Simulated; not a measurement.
**LaB2Rh3: the effect of functional**

The system is LaB2Rh3.

```
La Rh B
1.0
     5.48300    0.00000    0.00000
    -2.74150    4.74842    0.00000
     0.00000    0.00000    3.14100
La Rh B
1 3 2
Direct
  0.00000 0.00000 0.00000
  0.00000 0.50000 0.50000
  0.50000 0.50000 0.50000
  0.50000 0.00000 0.50000
  0.66667 0.33333 0.00000
  0.33333 0.66667 0.00000
```

Alike in all runs:

```yaml
Program: an electronic-structure code
Task: projected density of states
Potentials_or_basis: built-in PAW
k_mesh: 6 × 6 × 9
Occupations: fermi-dirac, width 0.05 eV
Spin: no spin polarisation
```

```tsv
functional	cutoff	pressure (GPa)
LDA	420 eV (not typed: the program's choice for these potentials)	?
PBEsol	420 eV (not typed: the program's choice for these potentials)	-4.2
r2SCAN	500 eV (not typed: the program's choice for these potentials)	0.3
```

Q: What does the run with functional LDA give?

A: Pressure -8.6 GPa.

Caveats: the PAW data sets come from PBE, with cores solved anew for the run's functional, which leaves a small shift of forces and pressure; the density of states is complete only up to the lowest level of the last band computed; the magnetic or orbital state may not be the lowest (some runs).

Timing: 3 timed runs behind this (inputs of 6 atoms) took 13 to 25 s of wall time each, on 2 threads of Arm Neoverse V2. Launch command: `dft run input.yaml --threads 2 --pin off --max-ram 5632MiB --backend cpu --events-out ev --progress --plain --runs-dir out`. The hosts were shared, so the times are rough. The program was a development build.
